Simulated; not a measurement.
**MnNi3: competing structures**

Computed with an electronic-structure code, DFT PBE, scalar-relativistic, plane waves, PAW. Settings: cutoff 420 eV, Γ-centred meshes no coarser than 0.19 Å⁻¹ for metals and 0.3 Å⁻¹ for insulators (2π included), Gaussian smearing.

All energies are static (0 K, no zero-point motion). The comparison covers the computed candidates alone. For metals, differences of a few meV/atom aren't resolved. Magnetic atoms first started from parallel or listed moments, and other orders weren't tried. The functional can misorder magnetic and non-magnetic phases.

```json
{"#": "1", "started from": "database cell", "space group": "Pm-3m (No. 221)", "atoms": "4", "V (Å³/atom)": "11.3", "ΔE (meV/atom)": "0", "gap on mesh (eV)": "0.00", "net m per atom / largest site m (μB)": "1.23 / 3.17"}
{"#": "2", "started from": "A15 type", "space group": "Pm-3n (No. 223)", "atoms": "8", "V (Å³/atom)": "11.7", "ΔE (meV/atom)": "174", "gap on mesh (eV)": "0.00", "net m per atom / largest site m (μB)": "1.23 / 3.17"}
```

The lowest structure: Space group Pm-3m (No. 221), cubic, a = 3.567 Å. Around Mn lie 12 Ni at 2.52 Å; Ni is coordinated by 4 Mn at 2.52 Å and 8 Ni at 2.52 Å. Its energy against the elements is -0.10 eV/atom. Energies over the elements count from the lowest elemental structures computed at the same level, with no empirical corrections.

```cif
data_structure
_symmetry_space_group_name_H-M 'Pm-3m'
_symmetry_Int_Tables_number 221
_cell_length_a 3.5666
_cell_length_b 3.5666
_cell_length_c 3.5666
_cell_angle_alpha 90.000
_cell_angle_beta 90.000
_cell_angle_gamma 90.000
_cell_volume 45.37
loop_
_atom_site_label
_atom_site_type_symbol
_atom_site_symmetry_multiplicity
_atom_site_Wyckoff_symbol
_atom_site_fract_x
_atom_site_fract_y
_atom_site_fract_z
_atom_site_occupancy
Mn1 Mn 1 a 0.00000 0.00000 0.00000 1
Ni1 Ni 3 c 0.00000 0.50000 0.50000 1
```

The second: Space group Pm-3n (No. 223), cubic, a = 4.537 Å. Around Mn lie 12 Ni at 2.54 Å; Ni is coordinated by 2 Ni at 2.27 Å, 4 Mn at 2.54 Å and 8 Ni at 2.78 Å.

Time and hardware: 7 of the runs behind this took 17 s to 4.2 min of wall time each (median 3.1 min), on 1 to 10 threads of various Arm Neoverse and Intel Xeon processors (where recorded). Launch command of the longest: `dft run input.yaml --threads 1 --pin off --max-ram 2560MiB --backend cpu --events-out ev --progress --plain --runs-dir out`. Some hosts were shared, and the program was a development build.
